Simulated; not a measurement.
Runs of the program on EuGe2. It takes space group P-3m1 (No. 164, trigonal). The conventional cell has a = 4.358 Å, b = 4.358 Å, c = 4.291 Å, α = 90.00°, β = 90.00°, γ = 120.00°. Around Eu (site symmetry -3m) lie 12 Ge at 3.26 to 3.35 Å. Around Ge (site symmetry 3m) lie 3 Ge at 2.52 Å. The cell comes from a database or a generator and needn't be the stable form of this composition.

```tsv
level	U	hubbard projectors	double counting	gap on the mesh (eV)	pressure (GPa)	moment (μB)	largest force (eV/Å)
r2SCAN+U	Eu f U = 2 eV	ortho-atomic (the default)	fll (the default)	none	1.0	6.98	0.02
r2SCAN+U	Eu f U = 3 eV	ortho-atomic (the default)	fll (the default)	none	1.4	(c)	0.03
r2SCAN+U	Eu f U = 4 eV	ortho-atomic (the default)	fll (the default)	none	1.7	7.02	0.03
r2SCAN	-	-	-	none	(b)	(a)	-
```

Alike in all rows: task density of states; potentials or basis built-in PAW; spin collinear, ferromagnetic start; cell as given; k mesh 5 × 5 × 5; cutoff (eV) 500; smearing fermi-dirac 0.05 eV.

Estimate the missing entries.

(a) 6.88; (b) 0.2; (c) 7.00.

Caveats: the magnetic or orbital state may not be the lowest; spin-orbit coupling is left out, which moves the levels of the heavy elements; the PAW data sets come from PBE, with cores solved anew for the run's functional, which leaves a small shift of forces and pressure; without U or exact exchange the f levels are misplaced, which can close gaps and shift moments and volumes (some runs).

A k mesh can miss the band edges, and the runs leave out spin-orbit coupling on Eu, Ge.

A gap of «none» marks a metal or a gap under the smearing width.

Timing: 4 timed runs behind this (inputs of 3 atoms) took 17 to 20 s of wall time each, on 2 threads of Intel Xeon Platinum 8488C (Sapphire Rapids). Launch command: `dft run input.yaml --threads 2 --pin off --max-ram 5632MiB --backend cpu --events-out ev --progress --plain --runs-dir out`. The hosts were shared with other jobs. The program was a development build.
